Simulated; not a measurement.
**Strain response of MoW**

All numbers below come from DFT PBEsol, scalar-relativistic, plane waves, PAW. Settings: 420 eV cutoff, 14×10×10 k-mesh, Gaussian smearing of 0.10 eV, no spin polarisation.

Starting point, cell and atoms relaxed:

```
Mo W
1.0
     3.14245    0.00000    0.00000
     0.00000    4.44355    0.00000
     0.00000    0.00000    4.44438
Mo W
2 2
Cartesian
  0.0000 0.0000 0.0000
  1.5712 2.2218 0.0000
  1.5712 0.0000 2.2222
  0.0000 2.2218 2.2222
```

Deformation: shear that moves c along a by the strain times its height over the a-b plane, the cell held and the atoms relaxed, all within the symmetry that the strain leaves. Energies are extrapolated to zero smearing. On this cell's mesh the reference holds a stress of up to 0.22 GPa.

Spin–orbit coupling is left out, which can shift energies with elements as heavy as these.

```tsv
strain (%)	ΔE (meV/atom)	a (Å)	b (Å)	c (Å)
-4.5	13.0	3.142	4.444	4.449
-3.0	5.9	3.142	4.444	4.446
-1.5	1.5	3.142	4.444	4.445
+0.0	0.0	3.142	4.444	4.444
+1.5	1.5	3.142	4.444	4.445
+3.0	5.9	3.142	4.444	4.446
+4.5	13.0	3.142	4.444	4.449
```

**Question.** What stiffness (1/V) d²E/dε² at zero strain does a cubic fit over all points give?

**Answer.** A cubic fit gives (1/V) d²E/dε² = 133 GPa at zero strain (the shear constant for this plane and direction).

Cost: 7 of the runs behind this (PBEsol single point; inputs of 4 atoms) took 17 to 25 s of wall time each (median 23 s), on one thread (processor not recorded). Launch command of the longest: `dft run input.yaml --threads 1 --pin off --max-ram 1331MiB --backend cpu --events-out ev --progress --plain --runs-dir out`. The program was a development build.
